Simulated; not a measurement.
The cell is a 6-atom cell of Sr2H3I (P-3m1) from a materials database; cell and atoms were relaxed with r2SCAN. Space group P-3m1 (No. 164), trigonal; a = 4.236 Å, c = 7.674 Å in the conventional setting, 19.88 Å³ an atom. Around Sr lie 7 H at 2.46–2.80 Å and 3 I at 3.47 Å; around H lie 6 Sr at 2.80 Å; around H lie 4 Sr at 2.46–2.47 Å and 3 I at 3.67 Å; around I lie 6 Sr at 3.47 Å and 6 H at 3.67 Å.

```
Sr H I
1.0
     4.23635    0.00000    0.00000
    -2.11817    3.66879    0.00000
     0.00000    0.00000    7.67382
Sr H I
2 3 1
Direct
  0.66667 0.33333 0.67852
  0.33333 0.66667 0.32148
  0.00000 0.00000 0.50000
  0.66667 0.33333 0.35681
  0.33333 0.66667 0.64319
  0.00000 0.00000 0.00000
```

The questions ask for values computed with a PAW code on this geometry. The values are computed, non-magnetic, and not measurements.

Given (12×12×4 mesh): The PBE gap is indirect, 2.12 eV (A to H–A (0.50 of the way from H)), below the direct gap of 2.73 eV at A.

**Question.** What does LDA give for the gap (12×12×4 mesh)?

**Answer.** The LDA gap is indirect, 1.76 eV (A to H–A (0.48 of the way from H)), below the direct gap of 2.34 eV at A. The gap differs by -0.36 eV from PBE's.

**Question.** Estimate the gap with PBE+SOC on 12×12×4.

**Answer.** The PBE+SOC gap is indirect, 2.11 eV (A to H–A (0.48 of the way from H)), below the direct gap of 2.73 eV at A. The gap differs by 0.00 eV from PBE's.

**Question.** What does HSE06 give for the gap (6×6×2 mesh)?

**Answer.** HSE06 gives an indirect gap of 2.99 eV, from A to H–A (0.48 of the way from H); the least direct gap is 3.59 eV at A. The gap differs by +0.88 eV from PBE's.

**Question.** Estimate the gap with PBE0 on 6×6×2.

**Answer.** PBE0 gives an indirect gap of 3.68 eV, from A to H–A (0.48 of the way from H); the least direct gap is 4.25 eV at A. The gap differs by +1.56 eV from PBE's.

**Question.** Order these levels by the gap that they give, smallest first.
A. HSE06
B. r2SCAN0
C. PBE
D. LDA
E. r2SCAN
F. DDH-PBE0
G. PBE0

**Answer.** D (1.76 eV), C (2.12 eV), E (2.65 eV), A (2.99 eV), F (3.48 eV), G (3.68 eV), B (4.04 eV).

**Question.** What are ε∞ and the Born charges with r2SCAN?

**Answer.** The electronic dielectric tensor ε∞ is 4.23 along x and y, 4.07 along z. Born charges, averaged over directions: Sr +2.24, H -1.17 to -1.06, I -1.20 e.

**Question.** Relaxed again with PBEsol, is the cell stable at the zone centre, and where do its optical modes lie?

**Answer.** All optical modes at Γ are real, from 76 to 953 cm⁻¹ without the longitudinal term; this says nothing of other wave vectors. With the long-range field the highest mode reaches 1012 cm⁻¹. The program warns that the force constants, and all that is formed from them, aren't settled on this k mesh.

**Question.** What do these levels agree on?

**Answer.** r2SCAN covers 60 % of the step from PBE to HSE06, while HSE06 needs about 5 times r2SCAN's rough cost (on a coarser mesh). For gaps to 0.1 eV, spin-orbit coupling (up to 0.003 eV on PBE's least or direct gap) can be left out. All these functionals give a gap of the same kind, indirect.

Only the levels marked +SOC include spin-orbit coupling.

Where an edge lies off the special points, it is a point of the mesh or the k point where a search put PBE's edge or least direct gap, reused for the other functionals, whose own edges may lie a little apart.

Timing: 14 timed runs behind this took 3.3 to 98 s of wall time each (median 38 s), on 4 threads of Arm Neoverse V2. Of these: LDA single point, 3.3 s; PBE band structure, 4.9 s; r2SCAN single point, 8.5 s; r2SCAN relaxation, 14 s; HSE06 single point, 42 s; r2SCAN0 single point, 66 s. Launch command: `dft run input.yaml --threads 4 --pin off --max-ram 5529MiB --backend cpu --events-out ev --progress --plain --runs-dir out`. The times give a sense of scale, and aren't a controlled comparison. The hosts were shared, so the times are rough. The program was a development build.
